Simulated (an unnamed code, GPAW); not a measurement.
# Equation of state of TiAu under PBEsol

It takes space group Pm-3m (No. 221, cubic). The conventional cell has a = 3.254 Å, b = 3.254 Å, c = 3.254 Å, α = 90.00°, β = 90.00°, γ = 90.00°. Au (site symmetry m-3m) is surrounded by 8 Ti at 2.82 Å. Ti (site symmetry m-3m) is surrounded by 8 Au at 2.82 Å.

Measurements of this composition are mostly on another form, of space group No. 51.

The cell was scaled at fixed shape and fractions and run with the unnamed code, all-electron LAPW, scalar-relativistic; PBEsol, k mesh 8 × 8 × 8 on the cell of 2 atoms, fermi-dirac occupations of 0.05 eV, no spin polarisation, no spin-orbit coupling. Energies are those that the program minimises, any entropy of the smearing included. For a metal such a mesh isn't converged to the digits shown.

```tsv
V (Å³/atom)	energy over the lowest row (meV/atom)
16.1939	6.23
16.5384	0.00
16.8830	?
17.2275	8.88
17.5721	22.41
17.9166	41.12
18.2612	64.40
```

Fit the third-order Birch-Murnaghan form, give V0, B0 and B′, and predict the energy left open.

With y = (V0/V)^(2/3), E = E0 + (9 V0 B0/16) [(y - 1)³ B′ + (y - 1)² (6 - 4y)]. Least squares through the rows shown give V0 = 16.6521 Å³/atom, E0 = -0.39 meV, B0 = 159.5 GPa (1 eV/Å³ = 160.218 GPa) and B′ = 4.78, with a largest miss of 0.01 meV. At V = 16.8830 the form with these constants gives 1.16 meV; the run gave 1.16 meV an atom. Other set-ups at this level, from all their volumes (Å³/atom, GPa): GPAW, PAW data sets generated for this functional: V0 16.774, B0 160.1.

Wall time of the runs with 2 atoms in the input: PBEsol equation of state in the unnamed code, 3.4 min on one thread of Intel Xeon at 2.5 GHz (Skylake/Cascade Lake). The hosts were shared, so the times are rough. The unnamed code was a development build.
